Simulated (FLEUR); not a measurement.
# TiPt (Pm-3m) in FLEUR: notebook

Runs on TiPt. Level: PBE. Tasks: single point.

All numbers are computed with FLEUR MaX-R8.1 (later development tree); they aren't measurements. Logs are shortened: lines on timing, memory, paths and dates and some standing lists are left out, and cuts for length are marked.

### Step 1. The structure

The structure is cubic, space group Pm-3m (No. 221). Conventional cell: a = 3.192 Å, b = 3.192 Å, c = 3.192 Å, α = 90.00°, β = 90.00°, γ = 90.00°. Pt (site symmetry m-3m) has 8 Ti at 2.76 Å as nearest neighbours. Around Ti (site symmetry m-3m) lie 8 Pt at 2.76 Å.

### Step 2. Single point, PBE

The input, inp.xml:

```xml
<?xml version="1.0" encoding="UTF-8" standalone="no"?>
<fleurInput fleurInputVersion="0.39">
   <comment>
      TiPt                                                                                                
   </comment>
   <calculationSetup>
      <cutoffs Kmax="4.78" Gmax="14.8" GmaxXC="14.8" numbands="0"/>
      <scfLoop itmax="60" minDistance="0.00001" maxIterBroyd="15" imix="Anderson" alpha="0.05" precondParam="0.0" spinf="2.0" sdNocoIR="T"/>
      <coreElectrons ctail="T" frcor="F" kcrel="0" coretail_lmax="0"/>
      <xcFunctional name="pbe" relativisticCorrections="F"/>
      <magnetism jspins="1"/>
      <soc l_soc="F" theta="0.0" phi="0.0" spav="F"/>
      <expertModes spex="0" secvar="F"/>
      <geometryOptimization l_f="T" forcealpha="1.0" forcemix="BFGS" epsdisp="0.0005" epsforce="0.0002"/>
      <ldaU l_linMix="F" mixParam="0.05" spinf="1.0"/>
   </calculationSetup>
   <cell>
      <bzIntegration valenceElectrons="30.0" mode="hist" fermiSmearingEnergy="0.00183747">
         <kPointListSelection listName="default-1"/>
         <!-- k-points included here -->
         <xi:include xmlns:xi="http://www.w3.org/2001/XInclude" href="kpts.xml"> </xi:include>
      </bzIntegration>
      <!-- symmetry operations included here -->
      <xi:include xmlns:xi="http://www.w3.org/2001/XInclude" href="sym.xml"> </xi:include>
      <bulkLattice scale="1.0">
         <bravaisMatrix>
            <row-1>    6.0320057897231996     0.0000000000000000     0.0000000000000000</row-1>
            <row-2>    0.0000000000000000     6.0320057897231996     0.0000000000000000</row-2>
            <row-3>    0.0000000000000000     0.0000000000000000     6.0320057897231996</row-3>
         </bravaisMatrix>
      </bulkLattice>
   </cell>
   <atomSpecies>
      <species name="Platinum (Pt)" element="Pt" atomicNumber="78">
         <mtSphere radius="2.65" gridPoints="879" logIncrement="0.015"/>
         <atomicCutoffs lmax="11" lnonsphr="8"/>
         <electronConfig flipSpins="F">
            <coreConfig>(1s1/2) (2s1/2) (2p1/2) (2p3/2) (3s1/2) (3p1/2) (3p3/2) (4s1/2) (3d3/2) (3d5/2) (4p1/2) (4p3/2) (4d3/2) (4d5/2) (4f5/2) (4f7/2)</coreConfig>
            <valenceConfig>(5s1/2) (5p1/2) (5p3/2) (6s1/2) (5d3/2) (5d5/2)</valenceConfig>
            <stateOccupation state="(6s1/2)" spinUp="0.500000" spinDown="0.500000"/>
            <stateOccupation state="(5d3/2)" spinUp="1.800000" spinDown="1.800000"/>
            <stateOccupation state="(5d5/2)" spinUp="2.700000" spinDown="2.700000"/>
         </electronConfig>
         <energyParameters s="6" p="6" d="5" f="5"/>
         <lo type="SCLO" l="0" n="5" eDeriv="0"/>
         <lo type="SCLO" l="1" n="5" eDeriv="0"/>
         <lo type="SCLO" l="1" n="5" eDeriv="1"/>
         <lo type="SCLO" l="2" n="5" eDeriv="2"/>
         <lo type="SCLO" l="3" n="5" eDeriv="2"/>
      </species>
      <species name="Titanium (Ti)" element="Ti" atomicNumber="22">
         <mtSphere radius="2.05" gridPoints="697" logIncrement="0.017"/>
         <atomicCutoffs lmax="8" lnonsphr="6"/>
         <electronConfig flipSpins="F">
            <coreConfig>(1s1/2) (2s1/2) (2p1/2) (2p3/2)</coreConfig>
            <valenceConfig>(3s1/2) (3p1/2) (3p3/2) (4s1/2) (3d3/2) (3d5/2)</valenceConfig>
            <stateOccupation state="(3d3/2)" spinUp="0.400000" spinDown="0.400000"/>
            <stateOccupation state="(3d5/2)" spinUp="0.600000" spinDown="0.600000"/>
         </electronConfig>
         <energyParameters s="4" p="4" d="3" f="4"/>
         <lo type="SCLO" l="0" n="3" eDeriv="0"/>
         <lo type="SCLO" l="1" n="3" eDeriv="0"/>
         <lo type="SCLO" l="1" n="3" eDeriv="1"/>
         <lo type="SCLO" l="2" n="3" eDeriv="2"/>
         <lo type="SCLO" l="3" n="4" eDeriv="2"/>
      </species>
   </atomSpecies>
   <atomGroups>
      <atomGroup species="Platinum (Pt)">
         <relPos label="                   1">.0000000000 .0000000000 .0000000000</relPos>
         <force calculate="T" relaxXYZ="TTT"/>
      </atomGroup>
      <atomGroup species="Titanium (Ti)">
         <relPos label="                   2">1.000/2.000 1.000/2.000 1.000/2.000</relPos>
         <force calculate="T" relaxXYZ="TTT"/>
      </atomGroup>
   </atomGroups>
   <output dos="F" band="F" slice="F">
      <checks vchk="F" cdinf="F"/>
      <bandDOS minEnergy="-.5*Htr" maxEnergy="0.5*Htr" sigma="0.015" storeEVData="T"/>
      <vacuumDOS vacdos="F" integ="F" star="F" nstars="0" locx1="0.0" locy1="0.0" locx2="0.0" locy2="0.0" nstm="0" tworkf="0.0"/>
      <unfoldingBand unfoldBand="F" supercellX="1" supercellY="1" supercellZ="1"/>
      <plotting iplot="0" polar="F">
         <plot TwoD="T" vec1="  1.0  0.0  0.0" vec2="  0.0  1.0  0.0" vec3="  0.0  0.0  1.0" zero="  0.0  0.0  0.0" file="plot"/>
      </plotting>
      <chargeDensitySlicing numkpt="0" minEigenval="0.0" maxEigenval="0.0" nnne="0" pallst="F"/>
      <specialOutput eonly="F"/>
      <moessbauerParams electricFieldGradient="T" isomerShift="T" coreHyperfine="T" valenceHyperfine="T"/>
      <magneticCircularDichroism mcd="F" energyLo="-10.0" energyUp="0.0"/>
   </output>
  <!-- We include the file relax.xml here to enable relaxations (see documentation) -->
  <xi:include xmlns:xi="http://www.w3.org/2001/XInclude" href="relax.xml"> <xi:fallback/> </xi:include>
</fleurInput>
```

The input, crystal.txt:

```
TiPt
&input cartesian=F /
3.1920000000  0.0000000000  0.0000000000
0.0000000000  3.1920000000  0.0000000000
0.0000000000  0.0000000000  3.1920000000
1.8897261246
1.0 1.0 1.0

2
78 0.0000000000  0.0000000000  0.0000000000
22 0.5000000000  0.5000000000  0.5000000000

&kpt div1=8 div2=8 div3=8 gamma=T /
```

Potentials or basis: all-electron, FLAPW.

Command:

```sh
inpgen -f crystal.txt -profile fastHighL
# inp.xml edited to the form shown
fleur_MPI
```

Standard output:

```text
Welcome to FLEUR        (www.flapw.de)
      MaX-Release 8.1          (www.max-centre.eu)

 ========== k-point set info ==========
 Selected k-point list: default-1
 k-point list type: mesh
 8 x 8 x 8
 Number of k points: 35

 ------------Calculation Setup---------------------------
 Number of MPI-tasks      :            1
 Number of PE/node        :            1
 Number of OMP-threads    :            1
 Most efficient MPI parallelization for:
           1           5           7          35
 Additional eigenvalue parallelization possible
 Number of basis functions:          507
 Approximate size of matrices (H+S) per k-point:         0.004 GB
 --------------------------------------------------------
 Iteration:     1   Distance:      18.51056088 me/bohr^3
 Iteration:     2   Distance:      14.09258913 me/bohr^3
 Iteration:     3   Distance:       8.74244665 me/bohr^3
 Iteration:     4   Distance:       5.40255928 me/bohr^3
 Iteration:     5   Distance:       5.25836790 me/bohr^3
 Iteration:     6   Distance:       3.64318306 me/bohr^3
 Iteration:     7   Distance:       1.88130916 me/bohr^3
 Iteration:     8   Distance:       0.78098546 me/bohr^3
 Iteration:     9   Distance:       0.16390357 me/bohr^3
 Iteration:    10   Distance:       0.19089095 me/bohr^3
 Iteration:    11   Distance:       0.08318877 me/bohr^3
 Iteration:    12   Distance:       0.05284816 me/bohr^3
 Iteration:    13   Distance:       0.01037075 me/bohr^3
 Iteration:    14   Distance:       0.00212656 me/bohr^3
 Iteration:    15   Distance:       0.00044957 me/bohr^3
 Iteration:    16   Distance:       0.00033802 me/bohr^3
 Iteration:    17   Distance:       0.00021366 me/bohr^3
 Iteration:    18   Distance:       0.00009675 me/bohr^3
 Iteration:    19   Distance:       0.00003209 me/bohr^3
 Iteration:    20   Distance:       0.00003055 me/bohr^3
 Iteration:    21   Distance:       0.00001624 me/bohr^3
 Iteration:    22   Distance:       0.00000656 me/bohr^3

 ********************************************************************
 Run finished successfully
 Stop message:
   Structural relaxation: Done
 ********************************************************************
```

It took 68 s on 1 thread of Intel Xeon 6975P-C (Granite Rapids), shared host; peak memory 0.08 GiB.

What came out:

* Free energy: -525196.2824 eV
* Band gap on the k mesh: none (metal or under the smearing width)
* Valence electrons inside the program's atomic spheres: Pt 17.10; Ti 9.55 (radii Pt 2.65, Ti 2.05 bohr)

Core levels (eV from the Fermi level):
| atom | levels |
| --- | --- |
| 1 Pt | 1s1/2 -78312.8, 2s1/2 -13744.6, 2p1/2 -13171.2, 2p3/2 -11442.0, 3s1/2 -3226.3, 3p1/2 -2969.4, 3p3/2 -2589.2, 4s1/2 -691.3, 3d3/2 -2162.4, 3d5/2 -2080.5, 4p1/2 -582.3, 4p3/2 -491.8, 4d3/2 -313.7, 4d5/2 -296.8, 4f5/2 -69.3, 4f7/2 -65.8 |
| 2 Ti | 1s1/2 -4863.1, 2s1/2 -532.1, 2p1/2 -443.2, 2p3/2 -437.5 |

### Step 3. Single point, PBE (atoms moved at random, drawn with an rms of 0.05 Å)

Changes to inp.xml since step 2:

```diff
@@ -51,3 +51,3 @@
       <species name="Titanium (Ti)" element="Ti" atomicNumber="22">
-         <mtSphere radius="2.05" gridPoints="697" logIncrement="0.017"/>
+         <mtSphere radius="2.05" gridPoints="687" logIncrement="0.017"/>
          <atomicCutoffs lmax="8" lnonsphr="6"/>
@@ -69,3 +69,3 @@
       <atomGroup species="Platinum (Pt)">
-         <relPos label="                   1">.0000000000 .0000000000 .0000000000</relPos>
+         <relPos label="                   1">-.0033480000 .0131920000 -.0032330000</relPos>
          <force calculate="T" relaxXYZ="TTT"/>
@@ -73,3 +73,3 @@
       <atomGroup species="Titanium (Ti)">
-         <relPos label="                   2">1.000/2.000 1.000/2.000 1.000/2.000</relPos>
+         <relPos label="                   2">.4875420000 -.4891100000 .4862820000</relPos>
          <force calculate="T" relaxXYZ="TTT"/>
```

Changes to crystal.txt since step 2:

```diff
@@ -9,4 +9,4 @@
 2
-78 0.0000000000  0.0000000000  0.0000000000
-22 0.5000000000  0.5000000000  0.5000000000
+78 -0.0033480000  0.0131920000  -0.0032330000
+22 0.4875420000  0.5108900000  0.4862820000
```

Potentials or basis: all-electron, FLAPW.

Command:

```sh
inpgen -f crystal.txt -profile fastHighL
# inp.xml edited to the form shown
fleur_MPI
```

Run time: 23 min. Hardware: 1 thread of Intel Xeon 6975P-C (Granite Rapids), shared host; peak memory 0.25 GiB.

Results (log left out):

| Item | Value |
| --- | --- |
| Free energy | -525196.2799 eV |
| Largest force | 0.110 eV/Å |
| Band gap on the k mesh | none (metal or under the smearing width) |
| Valence electrons inside the program's atomic spheres | Pt 17.10; Ti 9.55 (radii Pt 2.65, Ti 2.05 bohr) |

Forces on the atoms (eV/Å):
```
Pt  -0.071 -0.018 -0.082
Ti   0.071  0.018  0.082
```

Levels at points of the mesh, in eV from the Fermi level:
```csv
k point,band 13,band 14,band 15,band 16,band 17,band 18
"(0.00, 0.00, 0.00)",-2.95,-2.95,0.63,0.64,2.19,2.19
"(0.00, 0.00, 0.50)",-3.36,-2.42,-0.98,-0.72,0.18,0.18
"(0.00, 0.50, 0.00)",-3.36,-2.41,-0.98,-0.72,0.18,0.19
"(0.00, 0.50, 0.50)",-1.48,-0.86,0.04,0.05,1.03,2.13
"(0.50, 0.00, 0.00)",-3.36,-2.42,-0.98,-0.72,0.18,0.18
"(0.50, 0.00, 0.50)",-1.48,-0.86,0.04,0.05,1.04,2.13
"(0.50, 0.50, 0.00)",-1.48,-0.86,0.04,0.05,1.03,2.13
"(0.50, 0.50, 0.50)",-1.92,-1.92,-1.41,-1.41,2.19,2.19
```

Core levels (eV from the Fermi level):
```
atom                                                                                                                                                                                                                                     levels
1 Pt  1s1/2 -78312.8, 2s1/2 -13744.6, 2p1/2 -13171.2, 2p3/2 -11442.0, 3s1/2 -3226.3, 3p1/2 -2969.4, 3p3/2 -2589.2, 4s1/2 -691.3, 3d3/2 -2162.4, 3d5/2 -2080.5, 4p1/2 -582.3, 4p3/2 -491.8, 4d3/2 -313.7, 4d5/2 -296.8, 4f5/2 -69.3, 4f7/2 -65.8
2 Ti                                                                                                                                                                                    1s1/2 -4863.1, 2s1/2 -532.1, 2p1/2 -443.2, 2p3/2 -437.4
```
